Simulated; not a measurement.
Input, command and steps of a relaxation.

```yaml
crystal:
  lattice:
    - [0.0, 1.9169649706, 1.9169649706]
    - [1.9169649706, 0.0, 1.9169649706]
    - [1.9169649706, 1.9169649706, 0.0]
  atoms:
    - { symbol: Rh, position: [0.0, 0.0, 0.0] }
basis:
  ecutwfc: 420
kpoints:
  mp_grid: { grid: [16, 16, 16] }
hamiltonian:
  xc: pbe
scf:
  occupations: { method: gaussian, width: 0.1 }
output:
  forces: true
  stress: true
  eigenvalues: true
relax:
  adjacent_minimum: "off"
  f_tol: 0.025
  max_steps: 70
  cell: { stress_tol: 0.12 }
```

```bash
dft run input.yaml --threads 2 --pin off --max-ram 5120MiB --backend cpu --events-out ev --progress --plain --runs-dir out
```

Computed with DFT PBE, scalar-relativistic, plane waves, PAW.

Steps run on the plane waves of an earlier cell, with a Pulay correction in the pressure. The basis is chosen afresh for the last frame, the zero of the energies, and can be on the way; energy and pressure step there, also at an unchanged geometry.

```xyz
1
Lattice="0.0000 1.9170 1.9170 1.9170 0.0000 1.9170 1.9170 1.9170 0.0000" Properties=species:S:1:pos:R:3:forces:R:3 pbc="T T T" step=1 free_energy_over_end_meV_per_atom=0.08 pressure_GPa=-0.72
Rh    0.0000    0.0000    0.0000    0.0000    0.0000    0.0000
1
Lattice="0.0000 1.9136 1.9136 1.9136 0.0000 1.9136 1.9136 1.9136 0.0000" Properties=species:S:1:pos:R:3:forces:R:3 pbc="T T T" step=2 free_energy_over_end_meV_per_atom=0.01 pressure_GPa=0.62
Rh    0.0000    0.0000    0.0000    0.0000    0.0000    0.0000
1
Lattice="0.0000 1.9152 1.9152 1.9152 0.0000 1.9152 1.9152 1.9152 0.0000" Properties=species:S:1:pos:R:3:forces:R:3 pbc="T T T" step=3 free_energy_over_end_meV_per_atom=-0.03 pressure_GPa=0.00
Rh    0.0000    0.0000    0.0000    0.0000    0.0000    0.0000
1
Lattice="0.0000 1.9152 1.9152 1.9152 0.0000 1.9152 1.9152 1.9152 0.0000" Properties=species:S:1:pos:R:3:forces:R:3 pbc="T T T" step=4 free_energy_over_end_meV_per_atom=0.00 pressure_GPa=0.00
Rh    0.0000    0.0000    0.0000    0.0000    0.0000    0.0000
```

The run took 2.8 s on 2 threads of Arm Neoverse V2, with other jobs on the host, peak memory 0.29 GiB.